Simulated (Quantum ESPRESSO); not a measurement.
NbB2:

```xyz
3
Lattice="3.0860 0.0000 0.0000 -1.5430 2.6726 0.0000 0.0000 0.0000 3.3060" Properties=species:S:1:pos:R:3 pbc="T T T"
Nb    0.0000    0.0000    0.0000
B     1.5430    0.8909    1.6530
B     0.0000    1.7817    1.6530
```

| Property | Result |
| --- | --- |
| Program | Quantum ESPRESSO 7.5 |
| Task | Hubbard U by linear response |
| Functional | PBE |
| Potentials or basis | PseudoDojo 0.4.1 SR PBE standard |
| Cutoff | 1116 eV |
| Density cutoff | 4463 eV |
| k mesh | 8 × 8 × 6 |
| Occupations | cold, width 0.2 eV |
| Spin | no spin polarisation |
| Hubbard terms | Nb d U = 2.0 eV |
| Start of the occupations | default |
| Hubbard projectors | ortho-atomic |
| Mixing beta | 0.3 |
| Most SCF iterations | 120 |
| SCF threshold | 6e-10 Ry |
| q mesh | 2 × 2 × 2 |

Problem. What Hubbard parameters does linear response give?

Solution. U = 3.26 eV on Nb 4d. The values belong to these projectors, potentials and this ground state, and don't carry over to other codes.

Hubbard U from linear response:
| site | manifold | U (eV) |
| --- | --- | --- |
| 1 | Nb-4d | 3.26 |
On the first site the bare response is -0.993 and the screened one -0.233 eV⁻¹.

Eigenvalues of the final occupation matrices:
```csv
site,spin,trace,eigenvalues
Nb 1 4d,each,2.07,0.40 0.41 0.41 0.43 0.43
```

Caveat: the k mesh is coarse; U without spin polarisation on a metal has little footing; the U is typed as a test and isn't derived for this compound.

The Quantum ESPRESSO run behind this (3 atoms in its input) took 2 min of wall time on 4 MPI ranks of Arm Neoverse V2. The host was shared, so the time is rough.
